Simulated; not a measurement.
## Calculated ¹⁷O NMR of the central transition for Li3VO4

Cell: a Materials Project structure (computed, not necessarily an observed phase), atoms as given.

```cif
data_Li3VO4
_symmetry_space_group_name_H-M 'Pmn2_1'
_symmetry_Int_Tables_number 31
_cell_length_a 6.2807
_cell_length_b 5.4150
_cell_length_c 4.9145
_cell_angle_alpha 90.000
_cell_angle_beta 90.000
_cell_angle_gamma 90.000
loop_
_atom_site_label
_atom_site_type_symbol
_atom_site_symmetry_multiplicity
_atom_site_Wyckoff_symbol
_atom_site_fract_x
_atom_site_fract_y
_atom_site_fract_z
Li1 Li 4 b 0.2471 0.6675 0.0099
Li5 Li 2 a 0.5000 0.1660 0.0116
V V 2 a 0.0000 0.1694 0.0010
O9 O 4 b 0.2261 0.3202 0.1111
O10 O 2 a 0.0000 0.1724 0.6514
O14 O 2 a 0.5000 0.1331 0.6098
```

One atom of each set is listed.

The numbers come from a DFT calculation (r2SCAN, plane waves and PAW, scalar-relativistic, 500 eV cutoff, Γ-centred 4×4×5 k-points, Fermi–Dirac smearing 0.02 eV).

¹⁷O has I = 5/2 and Q = -25.58 mb (Pyykkö 2018); at 23.5 T its Larmor frequency is ν₀ = 135.7 MHz. Only the quadrupole interaction is simulated: positions count from each site's isotropic chemical shift, and J coupling is left out, as are shift anisotropy and dipolar coupling, which fast spinning averages.

Task: Give C_Q, η, the quadrupolar product P_Q = |C_Q|(1 + η²/3)^½, the second-order isotropic shift and the breadth of the pattern (fast magic-angle spinning) for each O site.

Result: 

| site | first shell | C_Q (MHz) | η | P_Q (MHz) | δ_QIS (ppm) | breadth (kHz) |
| --- | --- | --- | --- | --- | --- | --- |
| O9 | 1 V at 1.73 Å, 3 Li at 1.95–1.97 Å; also 1 Li at 2.96 Å | -1.36 | 0.04 | 1.36 | -0.601 | 0.177 |
| O10 | 1 V at 1.72 Å, 3 Li at 1.94–1.96 Å | -1.47 | 0.20 | 1.48 | -0.713 | 0.219 |
| O14 | 1 V at 1.72 Å, 3 Li at 1.95–1.98 Å; also 1 Li at 2.95 Å | -1.31 | 0.30 | 1.33 | -0.577 | 0.180 |

δ_QIS = −(ν_Q²/30ν₀²)[I(I+1) − 3/4](1 + η²/3) × 10⁶ ppm with ν_Q = 3|C_Q|/[2I(2I−1)]; it falls as 1/B₀² in ppm, and the breadth as 1/B₀ in kHz.

At O9, O10 and O14 V_zz points along its shortest bond, to V (within 3°) in each case.

The largest force is 0.4 eV/Å, so the atoms aren't at the calculated equilibrium and relaxing them would move these values.

A run of the calculation behind this (16 atoms in its input) took 41 s of wall time on one thread of Intel Xeon 6975P-C (Granite Rapids). The command was `dft run input.yaml --threads 1 --pin off --max-ram 2560MiB --backend cpu --events-out ev --progress --plain --runs-dir out`. The host was shared, so the time is rough. The program was a development build.
